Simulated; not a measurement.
Runs of the program on NbC (Niobocarbide). Symmetry: Fm-3m, No. 225, cubic system. The conventional cell has a = 4.469 Å, b = 4.469 Å, c = 4.469 Å, α = 90.00°, β = 90.00°, γ = 90.00°. Nb (site symmetry m-3m) is surrounded by 6 C at 2.23 Å. C (site symmetry m-3m) is surrounded by 6 Nb at 2.23 Å.

```tsv
task	level	points for each segment of the path	gap on the mesh (eV)	pressure (GPa)	V0 of scaled cells (Å³/atom)	B0 (GPa)
band structure	LDA	14	none	(a)	-	-
equation of state	PBE	-	-	-	11.27	(b)
band structure	PBE	14	none	3.2	-	-
equation of state	LDA	-	-	-	10.84	334
```

Alike in all rows: potentials or basis built-in PAW; no spin polarisation; cell as given; k mesh 10 × 10 × 10; cutoff (eV) 420; smearing fermi-dirac 0.05 eV.

Problem. Fill in the values left out.

Solution. (a) -9.0; (b) 301.

Caveats: the PAW data sets come from PBE, with cores solved anew for the run's functional, which leaves a small shift of forces and pressure (some runs).

A k mesh can miss the band edges, and the runs leave out spin-orbit coupling on Nb.

A gap of «none» marks a metal or a gap under the smearing width.

Wall time of the runs with 2 atoms in the input: PBE band structure, 1.9 s; LDA band structure, 2.6 s; PBE equation of state, 6 s; LDA equation of state, 6.6 s. They ran on one thread of Intel Xeon at 2.3 GHz. This isn't a like-for-like benchmark. The hosts were shared, and the program was a development build.
